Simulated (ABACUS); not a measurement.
A run of ABACUS 3.10.1 is set up as follows.

The input run_abacus.py:

```python
"""ABACUS run from a structure file: ASE reads it, the script writes STRU, KPT and INPUT."""
import re
import subprocess
from ase.io import read
from ase.units import Bohr

atoms = read("SiO2.cif")
atoms = atoms[(-atoms.numbers).argsort(kind="stable")]  # ABACUS lists atoms element by element
pseudo = {'Si': 'Si_ONCV_PBE-1.2.upf', 'O': 'O_ONCV_PBE-1.2.upf'}
orbital = {}
magmoms = None
kmesh = [5, 5, 5]
params = {
    'suffix': 'SiO2',
    'calculation': 'scf',
    'basis_type': 'pw',
    'pseudo_dir': './',
    'symmetry': 1,
    'dft_functional': 'MGGA_X_R2SCAN+MGGA_C_R2SCAN',
    'ecutwfc': 97,
    'pseudo_rcut': 7,
    'nspin': 1,
    'nbands': 26,
    'ks_solver': 'dav',
    'smearing_method': 'fd',
    'smearing_sigma': 0.00367493,
    'scf_thr': 1e-08,
    'scf_nmax': 100,
    'mixing_type': 'broyden',
    'mixing_beta': 0.7,
    'cal_force': 1,
    'cal_stress': 1,
    'mixing_tau': 1,
    'out_chg': 1,
    'kpar': 4,
}

symbols = atoms.get_chemical_symbols()
elements = list(dict.fromkeys(symbols))
lines = ["ATOMIC_SPECIES"] + [f"{e} {atoms.get_masses()[symbols.index(e)]:.4f} {pseudo[e]}" for e in elements]
if orbital:
    lines += ["", "NUMERICAL_ORBITAL"] + [orbital[e] for e in elements]
lines += ["", "LATTICE_CONSTANT", f"{1 / Bohr:.10f}", "", "LATTICE_VECTORS"]
lines += [" ".join(f"{x:.10f}" for x in v) for v in atoms.cell]
lines += ["", "ATOMIC_POSITIONS", "Direct"]
for e in elements:
    lines += ["", e, "0.0", str(symbols.count(e))]
    for i, p in enumerate(atoms.get_scaled_positions(wrap=False)):
        if symbols[i] == e:
            mag = "" if magmoms is None else " mag " + " ".join(str(x) for x in (magmoms[i] if isinstance(magmoms[i], list) else [magmoms[i]]))
            lines.append(" ".join(f"{x:.10f}" for x in p) + " 1 1 1" + mag)
open("STRU", "w").write("\n".join(lines) + "\n")
open("KPT", "w").write("K_POINTS\n0\nGamma\n%d %d %d 0 0 0\n" % tuple(kmesh))
open("INPUT", "w").write("INPUT_PARAMETERS\n" + "".join(f"{k:<20s}{v}\n" for k, v in params.items()))

done = subprocess.run(['mpirun', '-np', '4', 'abacus'])
if done.returncode:
    raise SystemExit(done.returncode)
log = open("OUT.SiO2/running_scf.log").read()
print("final energy (eV):", re.findall(r"FINAL_ETOT_IS (\S+)", log))
```

File SiO2.cif:

```cif
data_SiO2
_cell_length_a 5.06338506
_cell_length_b 5.06338506
_cell_length_c 5.06338506
_cell_angle_alpha 121.41664283
_cell_angle_beta 121.41664283
_cell_angle_gamma 87.56333061
_space_group_name_H-M_alt 'P1'
_space_group_name_Hall 'P 1'
_space_group_IT_number 1
loop_
_space_group_symop_operation_xyz
'x,y,z'
loop_
_atom_site_label
_atom_site_type_symbol
_atom_site_symmetry_multiplicity
_atom_site_Wyckoff_symbol
_atom_site_fract_x
_atom_site_fract_y
_atom_site_fract_z
_atom_site_occupancy
Si1 Si 1 a 0.7500000000 0.2500000000 0.5000000000 1
Si2 Si 1 a 0.0000000000 0.0000000000 0.0000000000 1
O1 O 1 a 0.8750000000 0.0282138700 0.6532138700 1
O2 O 1 a 0.7782138700 0.1250000000 0.1532138700 1
O3 O 1 a 0.9717861300 0.6250000000 0.8467861300 1
O4 O 1 a 0.3750000000 0.2217861300 0.3467861300 1
```

Potentials or basis: SG15 ONCV 1.2 PBE, plane waves.

Launch:

```sh
$ OMP_NUM_THREADS=1 python run_abacus.py > log
```

Task: Estimate the largest force.

Result: 0.166 eV/Å.

Task: Predict the band gap on the k mesh.

Result: 6.49 eV, direct.

Task: Predict the pressure.

Result: 1.3 GPa.

Stress tensor (GPa, compression positive):
```
 1.23 -0.09  0.00
-0.09  1.24  0.00
 0.00  0.00  1.32
```

Caveat: the potentials were made for another functional, which shifts forces and pressure. r2SCAN opens gaps a little over a GGA but as a rule still falls short of measured ones.

Time and hardware: the r2SCAN band structure behind this (6 atoms in its input) needed 68 s of wall time on 4 MPI ranks of Intel Xeon 6975P-C (Granite Rapids). The host was shared, so the time is rough.
